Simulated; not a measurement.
**Calculated O-17 NMR of the central transition for VO₂F**

Cell: a Materials Project structure (computed, not necessarily an observed phase), atoms as given.

```cif
data_VO2F
_symmetry_space_group_name_H-M 'P3_1'
_symmetry_Int_Tables_number 144
_cell_length_a 5.1186
_cell_length_b 5.1186
_cell_length_c 12.7775
_cell_angle_alpha 90.000
_cell_angle_beta 90.000
_cell_angle_gamma 120.000
loop_
_atom_site_label
_atom_site_type_symbol
_atom_site_symmetry_multiplicity
_atom_site_Wyckoff_symbol
_atom_site_fract_x
_atom_site_fract_y
_atom_site_fract_z
V1 V 3 a 0.3048 0.9329 0.5028
V2 V 3 a 0.3234 0.0377 0.0028
O7 O 3 a 0.3369 0.5837 0.2476
O9 O 3 a 0.5816 0.9049 0.0804
O10 O 3 a 0.6705 0.1035 0.4157
O15 O 3 a 0.9212 0.0106 0.2509
F19 F 3 a 0.7645 0.4257 0.2481
F21 F 3 a 0.7377 0.9873 0.7516
```

One atom of each set is listed.

All values are calculated (DFT, PBE, plane waves and PAW, scalar-relativistic, 420 eV cutoff, Γ-centred 5×5×2 k-points, Fermi–Dirac smearing 0.02 eV), not measured.

O-17 has I = 5/2 and Q = -25.58 mb (Pyykkö 2018); at 16.4 T its Larmor frequency is ν₀ = 94.7 MHz. Only the quadrupole interaction is simulated: positions count from each site's isotropic chemical shift, and J coupling is left out, as are shift anisotropy and dipolar coupling, which fast spinning averages.

(1) Give C_Q, η, the quadrupolar product P_Q = |C_Q|(1 + η²/3)^½, the second-order isotropic shift and the breadth of the pattern (fast magic-angle spinning) for each O site.

Results:

(1) 

| site | first shell | C_Q (MHz) | η | P_Q (MHz) | δ_QIS (ppm) | breadth (kHz) |
| --- | --- | --- | --- | --- | --- | --- |
| O7 | 2 V at 1.64–2.09 Å, angle 158° | 2.15 | 0.39 | 2.21 | -3.25 | 0.713 |
| O9 | 2 V at 1.66–2.02 Å, angle 152° | 2.56 | 0.22 | 2.58 | -4.47 | 0.960 |
| O10 | 2 V at 1.66–1.97 Å, angle 171° | 1.57 | 0.70 | 1.69 | -1.92 | 0.418 |
| O15 | 2 V at 1.71–1.88 Å, angle 141° | 2.62 | 0.63 | 2.79 | -5.21 | 1.14 |

δ_QIS = −(ν_Q²/30ν₀²)[I(I+1) − 3/4](1 + η²/3) × 10⁶ ppm with ν_Q = 3|C_Q|/[2I(2I−1)]; it falls as 1/B₀² in ppm, and the breadth as 1/B₀ in kHz.

The largest force is 0.4 eV/Å, so the atoms aren't at the calculated equilibrium and relaxing them would move these values.

Time and hardware: a run of the calculation behind this (24 atoms in its input) took 74 s of wall time on one thread of Arm Neoverse V1. Command: `dft run input.yaml --threads 1 --pin off --max-ram 2560MiB --backend cpu --events-out ev --progress --plain --runs-dir out`. The host was shared, and the program was a development build.
